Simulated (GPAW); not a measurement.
A run of GPAW 26.7.0:

Contents of run.py:

```python
from ase import Atoms
from ase.calculators.mixing import SumCalculator
from ase.eos import EquationOfState
from ase.io import Trajectory
from ase.units import GPa
from dftd3.ase import DFTD3
from gpaw import GPAW, PW

atoms = Atoms(['As', 'Al'],
              cell=[[0.0, 2.8304, 2.8304],
                    [2.8304, 0.0, 2.8304],
                    [2.8304, 2.8304, 0.0]],
              scaled_positions=[[0.75, 0.75, 0.75],
                                [0.0, 0.0, 0.0]],
              pbc=True)

traj = Trajectory('eos.traj', 'w')
volumes, energies = [], []
for x in [0.94, 0.96, 0.98, 1.0, 1.02, 1.04, 1.06]:
    a = atoms.copy()
    a.set_cell(atoms.cell * x**(1 / 3), scale_atoms=True)
    calc = GPAW(mode=PW(600),
                xc='revPBE',
                kpts={'size': (8, 8, 8), 'gamma': True},
                occupations={'name': 'fermi-dirac', 'width': 0.05},
                nbands=11,
                convergence={'density': 1e-05, 'energy': 1e-05},
                maxiter=150,
                txt=f'eos-{x:.2f}.txt')
    a.calc = SumCalculator([calc, DFTD3(method='revpbe', damping='d3bj')])
    energies.append(a.get_potential_energy())
    volumes.append(a.get_volume())
    p = -a.get_stress()[:3].mean() / GPa
    calc.write(f'eos-{x:.2f}.gpw')
    traj.write(a)
    print(f'{x:.2f} {volumes[-1]:10.4f} A^3 {energies[-1]:14.6f} eV {p:9.3f} GPa', flush=True)

v0, e0, B = EquationOfState(volumes, energies, eos='birchmurnaghan').fit()
print(f'V0 = {v0:.4f} A^3, E0 = {e0:.6f} eV, B0 = {B / GPa:.2f} GPa')
```

Potentials or basis: the program's PAW data sets (release 1.2.1) made for this functional, pw.

The run is started by

```sh
$ OMP_NUM_THREADS=1 python run.py
```

Hardware: 1 thread of Arm Neoverse V1 (shared host).

Task: Estimate the wall time of this run.

Result: Run time: 74 s on 1 thread of Arm Neoverse V1 (shared host), peak memory 0.2 GiB. Counts: scf iterations 63, plane waves 1436, bands 11, k points 29.
